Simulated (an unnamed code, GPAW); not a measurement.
## A script for SnTePbSe (PBE in single-zeta orbitals)

These are simulated results from GPAW 26.7.0, not measurements. The cell began as a database structure and was relaxed with r2SCAN+rVV10 in plane waves (unnamed code). It may be hypothetical. All runs are without spin polarisation.

The symmetry is R3m (No. 160, trigonal); conventional cell a = 4.411 Å, c = 21.584 Å, 30.31 Å³ an atom. Sn is surrounded by 3 Se at 3.00 Å and 3 Te at 3.17 Å; Te is surrounded by 3 Sn at 3.17 Å and 3 Pb at 3.20 Å; Pb is surrounded by 3 Se at 3.11 Å and 3 Te at 3.20 Å; Se is surrounded by 3 Sn at 3.00 Å and 3 Pb at 3.11 Å.

The basis is minimal: single zeta, one radial function for each shell that the log's basis lists. It describes the filled bands fairly and the empty ones poorly.

run.py reads:

```python
import json
from ase import Atoms
from gpaw import GPAW, PW, FermiDirac

atoms = Atoms(['Sn', 'Te', 'Pb', 'Se'],
              cell=[[2.205593, 1.2734, 7.194787], [-2.205593, 1.2734, 7.194787], [0.0, -2.5468, 7.194787]],
              scaled_positions=[[0.493689, 0.493689, 0.493689], [0.247907, 0.247907, 0.247907], [0.0047, 0.0047, 0.0047], [0.753703, 0.753703, 0.753703]],
              pbc=True)
calc = GPAW(mode='lcao', basis='sz(dzp)', h=0.2, xc='PBE', kpts={'size': (4, 4, 4), 'gamma': True},
            occupations=FermiDirac(0.02), maxiter=100, legacy_gpaw=True, txt='gpaw.txt')
atoms.calc = calc
res = {'energy': atoms.get_potential_energy(force_consistent=True)}
res['electrons'] = calc.get_number_of_electrons()
res['k'] = calc.get_ibz_k_points().tolist()
res['levels'] = [calc.get_eigenvalues(kpt=i).tolist() for i in range(len(res['k']))]
points = [[0.0, 0.0, 0.0], [-0.5, -0.5, -0.5], [-0.5, -0.18755, -0.81245], [-0.18755, 0.18755, -0.5], [0.0, 0.0, -0.5], [0.0, 0.343775, -0.343775], [-0.343775, 0.0, -0.656225], [-0.5, 0.0, -0.5], [0.0, 0.5, 0.5]]
bands = calc.fixed_density(kpts=points, symmetry='off', txt='bands.txt')
res['points'] = [bands.get_eigenvalues(kpt=i).tolist() for i in range(len(points))]
json.dump(res, open('results.json', 'w'))
print('free energy (eV):', round(res['energy'], 5))
```

Command: `python run.py`.

The log gpaw.txt, trimmed of paths, versions and times, then the last line on the terminal. An iter line gives the energy in eV and the logarithms of the changes of orbitals (plane waves alone) and density (c: converged):

```
___ ___ ___ _ _ _
 |   |   |_  | | | |

 | | | | | . | | | |

 |__ |  _|___|_____|  26.7.0
 |___|_|

Input parameters:
  basis: sz(dzp)
  h: 0.2
  kpts: {gamma: True,
         size: (4, 4, 4)}
  maxiter: 100
  mode: lcao
  occupations: {fixmagmom: False,
                name: fermi-dirac,
                width: 0.02}
  xc: PBE

System changes: positions, numbers, cell, pbc, initial_charges, initial_magmoms

Initialize ...

species:
  Sn:
    name:    Tin
    Z:       50.0
    valence: 14
    core:    36
    charge:  0.0  # [|e|]
    compensation charges:
      type: gauss
      rc: 0.38  # [Å]
      lmax: 2
    cutoffs:
      filter: 2.23  # [Å]
      core: 2.35  # [Å]
    projectors
    | kind |    occ | energy [eV] | rcut [Å] |

    |------|--------|-------------|----------|

    |   5s |  2.000 |     -10.538 |    1.201 |

    |   5p |  2.000 |      -3.696 |    1.270 |

    |   4d | 10.000 |     -25.845 |    1.185 |

    |    s |        |      16.674 |    1.201 |

    |    p |        |      23.515 |    1.270 |

    |    d |        |       1.367 |    1.185 |

    LCAO basis set for Sn:
      Name: sz(dzp)
      Number of radial functions: 3
      Number of spherical harmonics: 9
        l=0, rc=7.1250 Bohr: 5s-sz confined orbital
        l=1, rc=9.5469 Bohr: 5p-sz confined orbital
        l=2, rc=4.0625 Bohr: 4d-sz confined orbital
      Number of RI-basis functions 0

  Te:
    name:    Tellurium
    Z:       52.0
    valence: 6
    core:    46
    charge:  0.0  # [|e|]
    compensation charges:
      type: gauss
      rc: 0.36  # [Å]
      lmax: 2
    cutoffs:
      filter: 2.09  # [Å]
      core: 3.17  # [Å]
    projectors
    | kind |    occ | energy [eV] | rcut [Å] |

    |------|--------|-------------|----------|

    |   5s |  2.000 |     -15.089 |    1.180 |

    |   5p |  4.000 |      -5.955 |    1.196 |

    |    s |        |      12.123 |    1.180 |

    |    p |        |      21.256 |    1.196 |

    |    d |        |       0.000 |    1.238 |

    LCAO basis set for Te:
      Name: sz(dzp)
      Number of radial functions: 2
      Number of spherical harmonics: 4
        l=0, rc=6.2500 Bohr: 5s-sz confined orbital
        l=1, rc=8.0156 Bohr: 5p-sz confined orbital
      Number of RI-basis functions 0

  Pb:
    name:    Lead
    Z:       82.0
    valence: 14
    core:    68
    charge:  0.0  # [|e|]
    compensation charges:
      type: gauss
      rc: 0.38  # [Å]
      lmax: 2
    cutoffs:
      filter: 2.36  # [Å]
      core: 2.43  # [Å]
    projectors
    | kind |    occ | energy [eV] | rcut [Å] |

    |------|--------|-------------|----------|

    |   6s |  2.000 |     -11.969 |    1.259 |

    |   6p |  2.000 |      -3.506 |    1.275 |

    |   5d | 10.000 |     -21.211 |    1.217 |

    |    s |        |      15.243 |    1.259 |

    |    p |        |      23.705 |    1.275 |

    |    d |        |       6.001 |    1.217 |

    LCAO basis set for Pb:
      Name: sz(dzp)
      Number of radial functions: 3
      Number of spherical harmonics: 9
        l=0, rc=6.8438 Bohr: 6s-sz confined orbital
        l=1, rc=9.8125 Bohr: 6p-sz confined orbital
        l=2, rc=4.5156 Bohr: 5d-sz confined orbital
[... 3 lines left out ...]
    name:    Selenium
    Z:       34.0
    valence: 6
    core:    28
    charge:  0.0  # [|e|]
    compensation charges:
      type: gauss
      rc: 0.27  # [Å]
      lmax: 2
    cutoffs:
      filter: 1.77  # [Å]
      core: 2.67  # [Å]
    projectors
    | kind |    occ | energy [eV] | rcut [Å] |

    |------|--------|-------------|----------|

    |   4s |  2.000 |     -17.277 |    0.847 |

    |   4p |  4.000 |      -6.512 |    1.005 |

    |    s |        |       9.935 |    0.847 |

    |    p |        |      20.699 |    1.005 |

    |    d |        |       0.000 |    0.847 |

    LCAO basis set for Se:
      Name: sz(dzp)
      Number of radial functions: 2
      Number of spherical harmonics: 4
        l=0, rc=5.7344 Bohr: 4s-sz confined orbital
        l=1, rc=7.2656 Bohr: 4p-sz confined orbital
      Number of RI-basis functions 0

Reference energy: -986179.372236  # eV

Spin-paired calculation

Convergence criteria:
 Maximum [total energy] change in last 3 cyles: 0.0005 eV / valence electron
 Maximum integral of absolute [dens]ity change: 0.0001 electrons / valence electron
 Maximum integral of absolute [eigenst]ate change: 4e-08 eV^2 / valence electron
 Maximum number of scf [iter]ations: 100
 (Square brackets indicate name in SCF output, whereas a 'c' in
 the SCF output indicates the quantity has converged.)

Symmetries present (total): 2

  ( 1  0  0)  ( 0  1  0)
  ( 0  1  0)  ( 1  0  0)
  ( 0  0  1)  ( 0  0  1)

64 k-points: 4 x 4 x 4 Monkhorst-Pack grid + [1/8,1/8,1/8]
24 k-points in the irreducible part of the Brillouin zone
       k-points in crystal coordinates                weights
   0:     0.00000000    0.00000000    0.00000000          1/64
   1:     0.00000000    0.00000000    0.25000000          2/64
   2:     0.00000000    0.00000000    0.50000000          1/64
   3:     0.25000000   -0.25000000    0.00000000          2/64
   4:     0.25000000   -0.25000000    0.25000000          4/64
   5:     0.25000000   -0.25000000    0.50000000          2/64
   6:     0.25000000    0.00000000   -0.25000000          4/64
   7:     0.25000000    0.00000000    0.00000000          4/64
   8:     0.25000000    0.00000000    0.25000000          4/64
   9:     0.25000000    0.00000000    0.50000000          4/64
          ...
  23:     0.50000000    0.50000000    0.50000000          1/64

Wave functions: LCAO
  Diagonalizer: Serial LAPACK
  Atomic Correction: dense with blas
  Data-type: complex

Occupation numbers: Fermi-Dirac:
  width: 0.0200  # eV

Eigensolver
   LCAO using direct dense diagonalizer

Densities:
  Coarse grid: 20*20*20 grid
  Fine grid: 40*40*40 grid
  Total Charge: 0.000000

Density mixing:
  Method: separate
  Backend: msr1
  Linear mixing parameter: 0.05
  old densities: 10
  Width of damping distribution: 1.1
  Damping of long wavelength oscillations: 20

Hamiltonian:
  XC and Coulomb potentials evaluated on a 40*40*40 grid
  Using the PBE Exchange-Correlation functional
  Interpolation: tri-quintic (5. degree polynomial)
  Poisson solver: FastPoissonSolver using
    Stencil: 12*3+1=37 point O(h^6) finite-difference Laplacian
    FFT axes: [np.int64(0), np.int64(1), np.int64(2)]
    FST axes: []

XC parameters: PBE with 2 nearest neighbor stencil

Total number of cores used: 1

Number of atoms: 4
Number of atomic orbitals: 26
Number of bands in calculation: 26
Number of valence electrons: 40
Bands to converge: occupied
Positions:
   0 Sn     0.000000    0.000000   10.655962    ( 0.0000,  0.0000,  0.0000)
   1 Te     0.000000   -0.000000    5.350914    ( 0.0000,  0.0000,  0.0000)
   2 Pb    -0.000000    0.000000    0.101446    ( 0.0000,  0.0000,  0.0000)
   3 Se    -0.000000    0.000000   16.268198    ( 0.0000,  0.0000,  0.0000)

Unit cell:
           periodic     x           y           z      points  spacing
  1. axis:    yes    2.205593    1.273400    7.194787    20     0.1881
  2. axis:    yes   -2.205593    1.273400    7.194787    20     0.1881
  3. axis:    yes    0.000000   -2.546800    7.194787    20     0.1881

  Lengths:   7.632244   7.632244   7.632244
  Angles:   33.594231  33.594231  33.594226

Effective grid spacing dv^(1/3) = 0.2475

iter:   1   -11.371586        c
iter:   2   -11.335712        c -1.45
iter:   3   -11.205244        c -1.49
iter:   4   -11.199641        c -2.11
iter:   5   -11.198222c       c -2.49
iter:   6   -11.198162c       c -3.40
iter:   7   -11.198160c       c -4.04c

Converged after 7 iterations.

Energy contributions relative to reference atoms: (reference = -986179.372236)

Kinetic:       +137.417057
Potential:     -128.946543
External:        +0.000000
XC:             -22.648859
Entropy (-ST):   -0.000549
Local:           +2.980460
SIC:             +0.000000
--------------------------
Free energy:    -11.198434
Extrapolated:   -11.198160

Showing only first 2 kpts
 Kpt  Band  Eigenvalues  Occupancy
  0    18      5.05656    2.00000
  0    19      6.47461    1.99981
  0    20      6.84177    0.00022
  0    21      7.61294    0.00000

  1    18      4.68899    2.00000
  1    19      5.71187    2.00000
  1    20      7.68819    0.00000
  1    21      8.71189    0.00000

Fermi level: 6.65991

Gap: 0.135 eV
Transition (v -> c):
  (s=0, k=21, n=19, [0.50, 0.50, 0.00]) -> (s=0, k=16, n=20, [0.50, 0.00, 0.50])
Direct/indirect transitions are different
Direct gap: 0.135 eV
Transition at: (s=0, k=16, n=19, [0.50, 0.00, 0.50])

free energy (eV): -11.19843
```

The gap in the log is over the mesh alone; results.json adds the listed points. PBE in single-zeta orbitals gives a gap of 0.13 eV. On the same cell, plane-wave PBE (unnamed code, 8×8×8 k points and the special points) gives a gap of 0.16 eV and r2SCAN a gap of 0.33 eV; on shared hosts these took about 36 and 67 core-seconds on the 4-atom cell. Spin-orbit coupling, left out in all these runs, can cut or reorder the gap by tenths of an eV, up to about 1 eV with Pb or Bi.

Spin-orbit coupling is left out; in compounds of Pb, Bi, Tl or Hg it can lower a gap by up to about 1 eV, split its edges or invert the bands.
